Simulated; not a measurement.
# Polymorphs of In3Ru

The calculation used DFT r2SCAN, scalar-relativistic, plane waves, PAW. Settings: cutoff 500 eV, Γ-centred meshes no coarser than 0.19 Å⁻¹ for metals and 0.3 Å⁻¹ for insulators (2π included), Gaussian smearing.

All energies are static (0 K, no zero-point motion). The comparison covers the computed candidates alone. The k mesh leaves about 4 meV/atom of noise in metals. No run is spin-polarised.

| # | started from | space group | atoms | V (Å³/atom) | ΔE (meV/atom) | gap on mesh (eV) |
| --- | --- | --- | --- | --- | --- | --- |
| 1 | database cell | P4_2/mnm (No. 136) | 16 | 22.5 | 0 | 0.44 |
| 2 | Cu3Au (L1_2) type | Pm-3m (No. 221) | 4 | 19.2 | 467 | 0.00 |

The lowest structure: Space group P4_2/mnm (No. 136), tetragonal, a = 7.021 Å, c = 7.299 Å. Around In on Wyckoff site j (8 atoms of the primitive cell) lie 3 Ru at 2.69–2.78 Å and 1 In at 3.08 Å (next In at 3.17 Å); around In on Wyckoff site c (4 atoms of the primitive cell) lie 2 Ru at 2.65 Å; Ru is coordinated by 8 In at 2.65–2.78 Å and 1 Ru at 3.10 Å. Its energy against the elements is -0.227 eV/atom. The zero of energy is the lowest elemental structures computed at the same level; no fitted shifts are applied.

```xyz
16
Lattice="7.0212 0.0000 0.0000 0.0000 7.0212 0.0000 0.0000 0.0000 7.2988" Properties=species:S:1:pos:R:3 pbc="T T T"
In    1.0893    1.0893    1.9230
In    4.6000    2.4213    5.5724
In    1.0893    1.0893    5.3758
In    5.9319    5.9319    5.3758
In    4.6000    2.4213    1.7264
In    3.5106    0.0000    0.0000
In    0.0000    3.5106    0.0000
In    2.4213    4.6000    5.5724
In    2.4213    4.6000    1.7264
In    5.9319    5.9319    1.9230
In    3.5106    0.0000    3.6494
In    0.0000    3.5106    3.6494
Ru    4.6055    4.6055    0.0000
Ru    1.0949    5.9263    3.6494
Ru    5.9263    1.0949    3.6494
Ru    2.4157    2.4157    0.0000
```

The second: Space group Pm-3m (No. 221), cubic, a = 4.251 Å. Around In lie 4 Ru at 3.01 Å and 8 In at 3.01 Å; Ru is coordinated by 12 In at 3.01 Å.

(1) At what pressure would number 2, the only denser structure, take over if both were incompressible?

Results:

(1) ΔE/ΔV is 467 meV/atom over 22.49 − 19.20 Å³/atom, about 23 GPa. This crude estimate ignores compression.

Timing: 6 of the runs behind this took 16 s to 8.7 min of wall time each (median 1.7 min), on 1 to 4 threads of Arm Neoverse V1 or Intel Xeon Platinum 8488C (Sapphire Rapids), where recorded. Some hosts were shared, and the program was a development build.
